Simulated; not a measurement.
# Rb2Pt3S4 under changes of volume

One of the cells (25.591 Å³/atom); the others are scaled copies at fixed shape and fractional positions:

```
CELL_PARAMETERS angstrom
0.00000 5.42000 6.65000
3.19500 0.00000 6.65000
3.19500 5.42000 0.00000
ATOMIC_POSITIONS crystal
Pt 0.50000 0.50000 0.00000
Pt 0.00000 0.00000 0.50000
Pt 0.00000 0.00000 0.00000
Rb 0.65700 0.65700 0.34300
Rb 0.34300 0.34300 0.65700
S 0.05000 0.71000 0.29000
S 0.71000 0.05000 0.95000
S 0.95000 0.29000 0.71000
S 0.29000 0.95000 0.05000
```

| Quantity | Value |
| --- | --- |
| Program | unnamed code |
| Functional | PBE |
| Potentials or basis | built-in PAW |
| Cutoff | 420 eV (not typed: the program's choice for these potentials) |
| k mesh | 5 × 5 × 5 |
| Occupations | fermi-dirac, width 0.05 eV |
| Spin | no spin polarisation |

| volume (Å³/atom) | energy over the lowest point (meV/atom) | pressure (GPa) | gap on the mesh (eV) | largest force (eV/Å) |
| --- | --- | --- | --- | --- |
| 24.055 | ? | ? | ? | ? |
| 24.567 | 0.00 | 0.1 | 1.10 | 0.892 |
| 25.079 | 2.10 | -1.4 | 1.08 | 1.171 |
| 25.591 | 8.67 | -2.7 | 1.05 | 1.425 |
| 26.102 | 19.21 | -3.9 | 1.03 | 1.656 |
| 26.614 | 33.24 | -4.9 | 1.00 | 1.865 |
| 27.126 | 50.35 | -5.8 | 0.98 | 2.055 |

Problem. What does the run at 24.055 Å³/atom give?

Solution. Energy over the lowest point 2.98 meV/atom; pressure 1.8 GPa; gap on the mesh 1.12 eV; largest force 0.589 eV/Å.

Worked out: A Birch-Murnaghan fit of order 3 (a polynomial in V^(-2/3)) to the other rows has its minimum at 24.60 Å³/atom with B0 = V·E''(V) = 76 GPa and B' = 5.0 at fixed shape and positions, which overstates the stiffness. It gives 3.01 meV/atom at 24.055 Å³/atom, against the run's 2.98, and -dE/dV = 1.8 GPa, against 1.8. A straight line through the other rows of the gap, of slope -1.24 eV per unit of ln V, extrapolates to 1.13 eV, against the run's 1.12.

Energies are extrapolated to zero smearing.

Caveats: odd divisions of the mesh miss points on the zone boundary, where band edges often lie, so the gap on the mesh can be too wide; spin-orbit coupling is left out, which moves the levels of the heavy elements; forces of over 1 eV/Å show positions far from the minimum, so gaps and moduli don't describe the material at rest (some runs).

A mesh can miss the band edges.

Time and hardware: 7 timed runs behind this (PBE single point; inputs of 9 atoms) took 2.8 to 5.1 s of wall time each (median 3.8 s), on 4 threads of Intel Xeon 6975P-C (Granite Rapids). Launch command: `dft run input.yaml --threads 4 --pin off --max-ram 11264MiB --backend cpu --events-out ev --progress --plain --runs-dir out`. The hosts were shared with other jobs. The program was a development build.
